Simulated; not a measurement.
Space group Fd-3m:1 (No. 227). a = 6.055 Å, b = 6.055 Å, c = 6.055 Å, α = 90.00°, β = 90.00°, γ = 90.00°
```
atom site symmetry x y z
  Li    8a      -43m  0.5000  0.0000  0.5000
  Zn    8b      -43m  0.0000  0.0000  0.5000
```

Equation of state of this LiZn structure (not necessarily the ground state), with shape and atoms relaxed at each volume where symmetry leaves them free. It has no gap at any of these volumes. Method: DFT PBEsol, scalar-relativistic, plane waves, PAW.

Settings: cutoff 420 eV, Γ-centred mesh 12×12×12 on the computed 4-atom cell, Gaussian smearing of 0.10 eV; no spin polarisation.

```
V (Å³/atom) E − E(largest V) (meV/atom) P (GPa)
     12.209                        20.08     8.12
     12.625                         2.40     5.57
     13.042                        -9.17     3.39
     13.458                       -15.53     1.55
     13.874                       -17.48    -0.01
     14.290                       -15.68    -1.33
     14.706                       -10.71    -2.45
     15.261                         0.00    -3.69
```

Question: Fit a third-order Birch–Murnaghan equation to E(V).

Answer: V0 = 13.87 Å³/atom, B0 = 48 GPa, B0' = 4.5.

Wall-clock times with 4 atoms in the input, where recorded: PBEsol single point (4 runs), 4.3 to 4.5 s each; PBEsol cell relaxation, 33 s. They ran on one thread of Arm Neoverse V1. This isn't a like-for-like benchmark. The hosts were shared, and the program was a development build.
